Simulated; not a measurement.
Input and command of a calculation (plane waves; scalar-relativistic PAW potentials unless the input names others):

```yaml
crystal:
  lattice:
    - [6.06654259, 0.0, 0.0]
    - [-3.03327129, 5.25378, 0.0]
    - [0.0, 0.0, 19.50028201]
  atoms:
    - { symbol: Mg, position: [0.0, 0.0, 0.0] }
    - { symbol: Mg, position: [0.3333333333, 0.6666666667, 0.25] }
    - { symbol: Mg, position: [0.0, 0.0, 0.5] }
    - { symbol: Mg, position: [0.6666666667, 0.3333333333, 0.75] }
basis:
  ecutwfc: 420
kpoints:
  mp_grid: { grid: [15, 15, 4] }
hamiltonian:
  xc: pbesol
scf:
  occupations: { method: gaussian, width: 0.1 }
  max_iter: 50
output:
  forces: true
  eigenvalues: true
  stress: true
```

```bash
dft run input.yaml --threads 1 --pin off --max-ram 2560MiB --backend cpu --events-out ev --progress --plain --runs-dir out
```

Abridged log:
```
Pseudopotentials: kind: paw
Pseudopotential: Mg, paw, valence charge 10, recommended cutoff 420 eV (normal)
Functional definition: PBEsol
Crystal: 4 atoms, lattice volume = 621.518 Å³
Basis set: ecut = 420 eV, 12107 PW (Γ), exchange–correlation on 90×90×270 points (8 copies of the dense FFT grid, shifted against one another)
Bands: 24, of which v1, the nominal top of the filled ones, is band 20 counted from 1 (19 counted from 0)
Symmetry: 24 space group operations
Space group: P63/mmc (ITA 194), of the structure as read, at distance tolerance 8.5e-5 Å
k-points: 81 of 900
Initial density: superposition of atomic densities (neutral atoms: chi_scale 0, normalization atom), corrected by the library's trained network
Initial wavefunctions: pseudopotential atomic-orbital guess
Functional: x = pbesol(κ = 0.804, μ = 0.12345679), c = pbesol(β = 0.046)
SCF iter   1: F=—  HF=-7641.545068 eV  |F-HF|=—  |Δ(HF+E_count)|=         —  Δρ=8.90e-4  dr2=9.25e-3  ethr=1.77e-3  ⟨swp⟩=5.7  Hψ=9019  notcnv=0
SCF iter   2: F=—  HF=-7641.543227 eV  |F-HF|=—  |Δ(HF+E_count)|=   1.84e-3  Δρ=3.37e-4  dr2=2.95e-3  ethr=2.31e-5  ⟨swp⟩=2.4  Hψ=4005  notcnv=0
SCF iter   3: F=—  HF=-7641.543213 eV  |F-HF|=—  |Δ(HF+E_count)|=   1.33e-5  Δρ=1.24e-4  dr2=4.62e-4  ethr=7.36e-6  ⟨swp⟩=2.0  Hψ=2267  notcnv=0
SCF iter   4: F=—  HF=-7641.543498 eV  |F-HF|=—  |Δ(HF+E_count)|=   2.84e-4  Δρ=2.31e-5  dr2=7.07e-6  ethr=1.15e-6  ⟨swp⟩=2.0  Hψ=2268  notcnv=0
SCF iter   5: F=—  HF=-7641.543578 eV  |F-HF|=—  |Δ(HF+E_count)|=   8.08e-5  Δρ=4.06e-6  dr2=4.89e-7  ethr=1.77e-8  ⟨swp⟩=2.8  Hψ=2426  notcnv=0
SCF iter   6: F=-7641.543582 eV  HF=-7641.543581 eV  |F-HF|=3.54e-7  |Δ(HF+E_count)|=   2.97e-6  Δρ=9.60e-7  dr2=1.66e-8  ethr=2.50e-10  ⟨swp⟩=10.4  Hψ=9534  notcnv=0
SCF 1 converged in 6 iterations: F = -7641.543582 eV  dr2 = 1.66e-8
SCF converged after 6 iterations
Free energy (F): -7641.543582 eV
Harris-Foulkes:  -7641.543581 eV  (|F-HF|=3.54e-7)
Internal energy: -7641.543582 eV  (E = F + TS)
E sigma→0 (E₀):  -7641.543582 eV
Fermi energy:    -1.893564 eV
--- Forces (eV/Å), atoms counted from 1 ---
  atom   1  Mg     0.00000000     0.00000000     0.00000000
  atom   2  Mg     0.00000000     0.00000000     0.00000000
  atom   3  Mg     0.00000000     0.00000000     0.00000000
  atom   4  Mg     0.00000000     0.00000000     0.00000000
--- Stress (GPa, compression-positive) ---
       -0.157771       0.000000       0.000000
        0.000000      -0.157771       0.000000
        0.000000       0.000000      -0.166165
  P = ⅓ Tr σ = -0.1606 GPa (-1.606 kbar)
```

Question: The run was meant for a cell not far from equilibrium. Find the fault.

Answer: The fault is a lattice typed in bohr (lattice vectors times 1.890). Setting it back cures it. The run converged all the same, with an energy at zero smearing 1.7 eV/atom above the reference's, pressure -0.16 GPa, largest force 0.000 eV/Å, gap on the mesh 2.12 eV, so convergence alone doesn't show that an input is right. A reference run of the cell with lattice vectors 3.2103 0.0000 0.0000; -1.6051 2.7802 0.0000; 0.0000 0.0000 10.3191 Å and the atoms in their places converged with pressure -0.69 GPa, largest force 0.000 eV/Å, no gap on the mesh.

It took 32 s on 1 thread of Arm Neoverse V2, on a shared host, peak memory 1.1 GiB.